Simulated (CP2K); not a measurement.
Set up this calculation in CP2K 2026.2, as the native input.

| Quantity | Value |
| --- | --- |
| Task | band structure |
| Functional | PBE |
| Potentials or basis | POTENTIAL_UZH Si GTH-PBE-q4, O GTH-PBE-q6; ccGRB-D basis |
| Density cutoff | 9524 eV |
| k mesh | 5 × 5 × 4 |
| Occupations | fermi-dirac, width 0.05 eV |
| Spin | no spin polarisation |
| SCF solver | diagonalisation with k points |
| Quickstep method | GPW |
| EPS_DEFAULT | 1.0E-10 |
| EPS_SCF | 1.0E-6 |
| MAX_SCF | 100 |
| SCF_GUESS | ATOMIC |
| k points reduced by the point group | yes |
| Mesh centred on Gamma | yes |
| CHOLESKY | OFF |
| EPS_EIGVAL | 1.0E-7 |
| MIXING METHOD | BROYDEN_MIXING |
| MIXING ALPHA | 0.4 |
| NBUFFER | 8 |
| NGRIDS | 5 |
| Basis sets | Si ccGRB-D-q4, O ccGRB-D-q6 |
| Potentials | Si GTH-PBE-q4 of POTENTIAL_UZH, O GTH-PBE-q6 of POTENTIAL_UZH |
| ADDED_MOS | [24] |
| Points a segment of the path (NPOINTS) | 8 |
| Bands added on the path | 2 |
| REL_CUTOFF (Ry) | 60 Ry |
| MIXING BETA (1/bohr) | 1.5 1/bohr |
| CUTOFF of the grids | 700 Ry |

Crystal: SiO2.

```
CELL_PARAMETERS angstrom
4.91497 0.00000 0.00000
-2.45748 4.25649 0.00000
0.00000 0.00000 5.43130
ATOMIC_POSITIONS crystal
Si 0.46891 0.00000 0.33333
Si 0.00000 0.46891 0.66667
Si 0.53109 0.53109 0.00000
O 0.85583 0.58661 0.88178
O 0.73078 0.14417 0.54844
O 0.41339 0.26922 0.21511
O 0.14417 0.73078 0.45156
O 0.58661 0.85583 0.11822
O 0.26922 0.41339 0.78489
```

The cell comes from a database or a generator and needn't be the stable form of this composition.

These files were run (other wordings do the same):

sio2_bands.inp

```
&GLOBAL
  PROJECT sio2_bands
  RUN_TYPE ENERGY_FORCE
  PRINT_LEVEL LOW
&END GLOBAL
&FORCE_EVAL
  METHOD QS
  STRESS_TENSOR ANALYTICAL
  &DFT
    BASIS_SET_FILE_NAME BASIS_ccGRB_UZH
    POTENTIAL_FILE_NAME POTENTIAL_UZH
    &MGRID
      CUTOFF 700
      REL_CUTOFF 60
      NGRIDS 5
    &END MGRID
    &QS
      METHOD GPW
      EPS_DEFAULT 1.0E-10
    &END QS
    &KPOINTS
      SCHEME MONKHORST-PACK 5 5 4
      GAMMA_CENTERED T
      SYMMETRY T
      SYMMETRY_BACKEND SPGLIB
    &END KPOINTS
    &SCF
      SCF_GUESS ATOMIC
      EPS_SCF 1.0E-6
      MAX_SCF 100
      ADDED_MOS 24
      CHOLESKY OFF
      EPS_EIGVAL 1.0E-7
      &DIAGONALIZATION ON
        ALGORITHM STANDARD
      &END DIAGONALIZATION
      &MIXING ON
        METHOD BROYDEN_MIXING
        ALPHA 0.4
        BETA 1.5
        NBUFFER 8
      &END MIXING
      &SMEAR ON
        METHOD FERMI_DIRAC
        ELECTRONIC_TEMPERATURE [K] 580.226
      &END SMEAR
    &END SCF
    &XC
      &XC_FUNCTIONAL PBE
      &END XC_FUNCTIONAL
    &END XC
    &PRINT
      &KPOINTS ON
      &END KPOINTS
      &MULLIKEN ON
      &END MULLIKEN
      &MO ON
        ENERGIES T
        OCCUPATION_NUMBERS T
        &EACH
          QS_SCF 0
        &END EACH
        ADD_LAST NUMERIC
      &END MO
      &LOWDIN ON
      &END LOWDIN
      &HIRSHFELD ON
        SHAPE_FUNCTION DENSITY
      &END HIRSHFELD
      &BAND_STRUCTURE
        FILE_NAME bands.bs
        ADDED_MOS 2
        &KPOINT_SET
          UNITS B_VECTOR
          NPOINTS 8
          SPECIAL_POINT GAMMA 0.00000000 0.00000000 0.00000000
          SPECIAL_POINT M 0.50000000 0.00000000 0.00000000
          SPECIAL_POINT K 0.33333333 0.33333333 0.00000000
          SPECIAL_POINT GAMMA 0.00000000 0.00000000 0.00000000
          SPECIAL_POINT A 0.00000000 0.00000000 0.50000000
          SPECIAL_POINT L 0.50000000 0.00000000 0.50000000
          SPECIAL_POINT H 0.33333333 0.33333333 0.50000000
          SPECIAL_POINT A 0.00000000 0.00000000 0.50000000
        &END KPOINT_SET
        &KPOINT_SET
          UNITS B_VECTOR
          NPOINTS 8
          SPECIAL_POINT L 0.50000000 0.00000000 0.50000000
          SPECIAL_POINT M 0.50000000 0.00000000 0.00000000
        &END KPOINT_SET
        &KPOINT_SET
          UNITS B_VECTOR
          NPOINTS 8
          SPECIAL_POINT K 0.33333333 0.33333333 0.00000000
          SPECIAL_POINT H 0.33333333 0.33333333 0.50000000
        &END KPOINT_SET
      &END BAND_STRUCTURE
    &END PRINT
  &END DFT
  &SUBSYS
    &CELL
      A 4.9149661767 0.0000000000 0.0000000000
      B -2.4574830884 4.2564855678 0.0000000000
      C 0.0000000000 0.0000000000 5.4313011400
      PERIODIC XYZ
    &END CELL
    &COORD
      SCALED
      Si  0.4689114100 0.0000000000 0.3333333333
      Si  0.0000000000 0.4689114100 0.6666666667
      Si  0.5310885900 0.5310885900 0.0000000000
      O   0.8558288200 0.5866057100 0.8817756867
      O   0.7307768900 0.1441711800 0.5484423533
      O   0.4133942900 0.2692231100 0.2151090200
      O   0.1441711800 0.7307768900 0.4515576467
      O   0.5866057100 0.8558288200 0.1182243133
      O   0.2692231100 0.4133942900 0.7848909800
    &END COORD
    &KIND Si
      BASIS_SET ccGRB-D-q4
      POTENTIAL GTH-PBE-q4
    &END KIND
    &KIND O
      BASIS_SET ccGRB-D-q6
      POTENTIAL GTH-PBE-q6
    &END KIND
    &PRINT
      &ATOMIC_COORDINATES ON
      &END ATOMIC_COORDINATES
      &CELL ON
      &END CELL
    &END PRINT
  &END SUBSYS
  &PRINT
    &FORCES ON
    &END FORCES
    &STRESS_TENSOR ON
    &END STRESS_TENSOR
  &END PRINT
&END FORCE_EVAL
```

Potentials or basis: POTENTIAL_UZH Si GTH-PBE-q4, O GTH-PBE-q6; ccGRB-D basis.

Run with:

```sh
$ OMP_NUM_THREADS=1 cp2k.psmp -i sio2_bands.inp -o sio2_bands.out
```

It gave:

| Property | Result |
| --- | --- |
| Pressure | 14.0 GPa |
| Largest force | 0.887 eV/Å |
| Band gap on the k mesh | 6.58 eV, indirect (least direct gap 6.89 eV) |
| Band gap along the path | 6.56 eV, indirect (least direct gap 6.84 eV) |
| Mulliken charges | Si +0.41; O -0.21 e |
| Hirshfeld charges | Si +0.58; O -0.29 e |

Caveat: Mulliken charges move with the basis; the basis of atomic orbitals isn't converged, which shifts pressures, moduli and gaps.

Run time: 30 s on 1 thread of Arm Neoverse V2, on a shared host, peak memory 0.63 GiB.
